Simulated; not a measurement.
A SiNi₃Mo₂ cell: a crystal with Mo and Ni atoms exchanged, relaxed.

```yaml
crystal:
  lattice:
    - [2.34877, 4.11593, -0.00077]
    - [0.00829, -0.00619, 7.44120]
    - [7.08413, -4.13776, 0.01121]
  atoms:
    - { symbol: Si, position: [0.00011, 0.00429, 0.00068] }
    - { symbol: Si, position: [0.48802, 0.01114, 0.50443] }
    - { symbol: Si, position: [0.00756, 0.49908, 0.99855] }
    - { symbol: Si, position: [0.48183, 0.49039, 0.51088] }
    - { symbol: Ni, position: [0.25863, 0.74975, 0.91037] }
    - { symbol: Mo, position: [0.75835, 0.74588, 0.39987] }
    - { symbol: Ni, position: [0.74904, 0.74880, 0.91551] }
    - { symbol: Ni, position: [0.25684, 0.74908, 0.41570] }
    - { symbol: Ni, position: [0.50538, 0.75079, 0.66851] }
    - { symbol: Ni, position: [0.02144, 0.74648, 0.16012] }
    - { symbol: Ni, position: [0.74792, 0.25433, 0.08652] }
    - { symbol: Ni, position: [0.23759, 0.24901, 0.58719] }
    - { symbol: Ni, position: [0.25724, 0.25181, 0.08587] }
    - { symbol: Ni, position: [0.75223, 0.25138, 0.58758] }
    - { symbol: Ni, position: [0.50251, 0.25671, 0.32909] }
    - { symbol: Ni, position: [0.99980, 0.25039, 0.83309] }
    - { symbol: Mo, position: [0.49872, 0.93517, 0.16169] }
    - { symbol: Mo, position: [0.99755, 0.93232, 0.66915] }
    - { symbol: Mo, position: [0.50258, 0.06469, 0.83658] }
    - { symbol: Mo, position: [0.99271, 0.06329, 0.33543] }
    - { symbol: Mo, position: [0.50153, 0.43459, 0.83727] }
    - { symbol: Mo, position: [0.99084, 0.43498, 0.33561] }
    - { symbol: Ni, position: [0.49228, 0.56564, 0.15377] }
    - { symbol: Mo, position: [0.99534, 0.56628, 0.66769] }
```

Theory: DFT PBEsol, scalar-relativistic, plane waves, PAW.

Plane waves to 420 eV, a k mesh through Γ of 7×5×4 on the computed 24-atom cell and Gaussian smearing (0.10 eV); no spin polarisation.

Problem. Describe its local order.

Solution. Counting as bonded all pairs within 1.2 times the summed covalent radii:

```tsv
atom → neighbour	mean count	mean length (Å)	spread (Å)
Mo → Mo	4.25	2.82	0.10
Mo → Ni	8.38	2.72	0.10
Mo → Si	2.88	2.75	0.09
Ni → Mo	5.58	2.72	0.10
Ni → Ni	4.67	2.46	0.16
Ni → Si	2.00	2.35	0.12
Si → Mo	5.75	2.75	0.09
Si → Ni	6.00	2.35	0.12
```

Angles between all pairs of such bonds at an atom (mean ± spread): 95 ± 34° at Mo, 98 ± 35° at Ni, 98 ± 36° at Si.

Problem. Does it have a gap?

Solution. It has no gap on the mesh. Levels at Γ next to the Fermi level (eV from it): -0.36, -0.30, -0.18, -0.17, -0.14, -0.04, 0.06, 0.08, 0.12, 0.28, 0.40, 0.50. It lies 0.31 eV/atom below the elements' standard states (static lattices, no corrections for gases).

The final mesh leaves forces up to 0.17 eV/Å and stresses up to 0.4 GPa: the relaxation ran on a coarser mesh, so the cell's shape, its bonds and its energy belong partly to that mesh.

Spin polarisation was left out, and a magnetic state may lie lower.

Cost: 2 runs of about 27 core-minutes in all (earlier runs that led there not counted), on AMD EPYC 7R43 (Zen 3) (shared hosts).